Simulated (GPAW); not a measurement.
BAs:

```xyz
2
Lattice="0.0000 2.3885 2.3885 2.3885 0.0000 2.3885 2.3885 2.3885 0.0000" Properties=species:S:1:pos:R:3 pbc="T T T"
As    3.5827    3.5827    3.5827
B     0.0000    0.0000    0.0000
```

```yaml
Program: GPAW 26.7.0
Task: relaxation of cell and atoms
Functional: PBEsol
Dispersion: D3(BJ)+ATM
Potentials_or_basis: PAW data sets generated in the run's folder for this functional
Cutoff: 800 eV
Basis: pw
k_mesh: 10 × 10 × 10
Occupations: fermi-dirac, width 0.05 eV
Spin: no spin polarisation
```

At the start: pressure -3.0 GPa; volume 13.63 Å³/atom.

Problem. Where does the relaxation end?

Solution. Over 3 steps the energy falls by 2.6 meV/atom and the volume is 13.33 Å³/atom (-2.2 %); space group F-43m (No. 216, to 0.05 Å).

Step by step:
| step | energy change (eV) | largest force (eV/Å) | pressure (GPa) | volume (Å³) |
| --- | --- | --- | --- | --- |
| 1 | 0.0000 | 0.0000 | -3.03 | 27.25 |
| 2 | -0.0024 | 0.0000 | -2.28 | 27.10 |
| 3 | -0.0052 | 0.0000 | 0.06 | 26.66 |

Final structure:
```yaml
crystal:
  lattice:
    - [0.00000, 2.37116, 2.37116]
    - [2.37116, 0.00000, 2.37116]
    - [2.37116, 2.37116, 0.00000]
  atoms:
    - { symbol: As, position: [0.75000, 0.75000, 0.75000] }
    - { symbol: B, position: [0.00000, 0.00000, 0.00000] }
```

Caveat: the real-space grid changes only in steps as the cell moves.

The GPAW run behind this (2 atoms in its input) needed 48 s of wall time on one thread of Arm Neoverse V1. The host was shared, so the time is rough.
